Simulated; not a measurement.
The system is GdSi2Rh2.

```
Gd Rh Si
1.0
    -2.02712    2.02712    5.00637
     2.02712   -2.02712    5.00637
     2.02712    2.02712   -5.00637
Gd Rh Si
1 2 2
Cartesian
  0.0000 0.0000 0.0000
  2.0271 0.0000 2.5032
  0.0000 2.0271 2.5032
  0.0000 0.0000 3.7735
  0.0000 0.0000 6.2393
```

The cell is a database's computed one.

Base run:

```yaml
Program: an electronic-structure code
Functional: PBEsol
Potentials_or_basis: built-in PAW
Cutoff: "420 eV (not typed: the program's choice for these potentials)"
k_mesh: 9 × 9 × 9
Occupations: fermi-dirac, width 0.05 eV
Spin: no spin polarisation
```

Its results: band gap on the k mesh none (metal or under the smearing width); pressure -3.8 GPa; largest force 0.159 eV/Å.

Task: The run is repeated on the same cell with these changes: spin from no spin polarisation to collinear spin, random start. What comes out?

Result: Band gap on the k mesh none (metal or under the smearing width); pressure -3.2 GPa; net moment 7.12 μB per cell; site moments Gd +6.98; Rh +0.02; Si -0.00 μB; largest force 0.054 eV/Å.

Caveats: without U or exact exchange the f levels are misplaced, which can close gaps and shift moments and volumes; the PAW data sets come from PBE, with cores solved anew for the run's functional, which leaves a small shift of forces and pressure; spin-orbit coupling is left out, which moves the levels of the heavy elements (some runs).

Time and hardware: of two timed runs behind this (PBEsol single point; inputs of 5 atoms), the shorter took 15 s of wall time and the longer 74 s, on 2 threads of Arm Neoverse V1. Launch command: `dft run input.yaml --threads 2 --pin off --max-ram 5632MiB --backend cpu --events-out ev --progress --plain --runs-dir out`. The hosts were shared with other jobs. The program was a development build.
